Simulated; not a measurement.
Mg3Te4 and La3Te4: one element swapped

```
Te Mg
1.0
    -4.51498    4.51498    4.51498
     4.51498   -4.51498    4.51498
     4.51498    4.51498   -4.51498
Te Mg
8 6
Cartesian
  0.7495 0.7495 0.7495
  -1.5080 1.5080 6.0230
  -0.7495 3.7655 0.7495
  6.0230 -1.5080 1.5080
  0.7495 -0.7495 3.7655
  3.0070 3.0070 3.0070
  3.7655 0.7495 -0.7495
  1.5080 6.0230 -1.5080
  3.3862 0.0000 2.2575
  2.2575 3.3862 0.0000
  1.1287 0.0000 6.7725
  6.7725 1.1287 0.0000
  0.0000 2.2575 3.3862
  0.0000 6.7725 1.1287
```

Method: r2SCAN, PAW datasets, plane waves to 500 eV, 6×6×6 Γ-centred mesh, fermi-dirac occupations of width 0.074 eV. Spin: none. Single points at fixed atoms.

Now every Mg is replaced by La on the same fractional sites, and the cell goes from 26.30 to 32.31 Å³ an atom (a = 8.376 Å, b = 8.376 Å, c = 8.376 Å, α = 109.47°, β = 109.47°, γ = 109.47°; 5×5×5 Γ-centred mesh, fermi-dirac occupations of width 0.100 eV).

Q: How do gap, charges, pressure and binding respond?

A: The runs give:

| quantity | Mg3Te4 | La3Te4 |
| --- | --- | --- |
| pressure (GPa) | 0.7 | 0.5 |
| formation energy (eV/atom) | -0.373 | -1.838 |

Mean Bader charges in e: Mg +1.62 becomes La +1.63; Te -1.22 → -1.22. La is less electronegative than Mg (Pauling 1.10 against 1.31), and the charges barely move. Neither shows a clear gap on its mesh. At these unrelaxed cells the formation energy of La3Te4 is the lower, by 1.47 eV an atom.

Origins: Mg3Te4, a known structure type with other elements put in, at an estimated volume; La3Te4, a database entry at a slightly scaled volume. An invented cell need not be a known compound.

Caveats: atoms and cells are not relaxed; pressure is positive in compression; a dash marks a value that doesn't apply or isn't given.

Timing: of two timed runs behind this (inputs of 14 atoms), the shorter took 7.9 min of wall time and the longer 11 min, on one thread (processor not recorded). The program was a development build.
